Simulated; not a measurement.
## BaBrF (P4/nmm)

These are results of DFT LDA, scalar-relativistic, plane waves, PAW, not measurements.

Plane waves to 420 eV, a k mesh through Γ of 6×6×4 on the computed 6-atom cell and Gaussian smearing (0.02 eV); no spin polarisation.

The structure is relaxed at this level of theory with its symmetry kept. Whether it is the stable form of this composition wasn't checked.

```
Ba Br F
1.0
     4.40093    0.00000    0.00000
     0.00000    4.40093    0.00000
     0.00000    0.00000    7.24049
Ba Br F
2 2 2
Cartesian
  2.2005 0.0000 1.3903
  0.0000 2.2005 5.8502
  2.2005 0.0000 4.7001
  0.0000 2.2005 2.5404
  0.0000 0.0000 0.0000
  2.2005 2.2005 0.0000
```

Problem. Formation energy from the elements' standard states (Br, Hg as crystals; uncorrected)?

Solution. -3.281 eV/atom.

Problem. Kohn–Sham band gap?

Solution. 4.53 eV, direct at Γ.

Problem. Löwdin character of the top 1 eV of the valence band?

Solution. Br 4p 92 %.

Problem. Electron masses at the edge by Cartesian direction of the standard setting (m_e; degenerate bands sorted by energy; no spin-orbit coupling)?

Solution. x: 0.40; y: 0.40; z: 0.89.

Problem. Hole masses at the edge by Cartesian direction of the standard setting (m_e; degenerate bands sorted by energy; no spin-orbit coupling)?

Solution. x: 1.2, 0.47; y: 1.2, 0.47; z: 3.9, 3.9.

Problem. Bulk modulus?

Solution. 50 GPa.

Problem. Its pressure derivative?

Solution. 5.3.

Problem. Bader charges (e)?

Solution. Ba (2 in the cell) 1.56, Br (2 in the cell) -0.73, F (2 in the cell) -0.83.

Spin-orbit coupling is left out, which matters for the bands of heavy elements.

Cost: 8 runs of about 4.3 core-minutes in all, on Arm Neoverse V2 (shared hosts).